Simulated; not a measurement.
YbSi2:

```
Yb Si
1.0
     3.77100    0.00000    0.00000
    -1.88550    3.26578    0.00000
     0.00000    0.00000    4.09800
Yb Si
1 2
Direct
  0.00000 0.00000 0.00000
  0.66667 0.33333 0.50000
  0.33333 0.66667 0.50000
```

Base run:

```yaml
Program: an electronic-structure code
Functional: PBEsol
Potentials_or_basis: built-in PAW
Cutoff: 420 eV
Density_cutoff: 1680 eV
k_mesh: 8 × 8 × 7
Occupations: fermi-dirac, width 0.05 eV
Spin: collinear spin, ferromagnetic start
Starting_moments: "[1.0, 0.0, 0.0] μB"
Hubbard_terms: Yb f U = 4 eV
```

Its results: band gap on the k mesh none (metal or under the smearing width); pressure 13.1 GPa; net moment 0.00 μB per cell.

Problem. The run is repeated on the same cell with these changes: hubbard terms from Yb f U = 4 eV to Yb f U = 2 eV. What comes out?

Solution. Band gap on the k mesh none (metal or under the smearing width); pressure 12.1 GPa; net moment 0.00 μB per cell.

Caveats: the magnetic or orbital state may not be the lowest; spin-orbit coupling is left out, which moves the levels of the heavy elements; the PAW data sets come from PBE, with cores solved anew for the run's functional, which leaves a small shift of forces and pressure.

Not every run made on this cell is shown here.

Of two timed runs behind this (inputs of 3 atoms), the shorter took 2.2 min of wall time and the longer 2.6 min, on 2 threads of Intel Xeon at 2.5 GHz (Skylake/Cascade Lake). Launch command: `dft run input.yaml --threads 2 --pin off --max-ram 5632MiB --backend cpu --events-out ev --progress --plain --runs-dir out`. The hosts were shared, and the program was a development build.
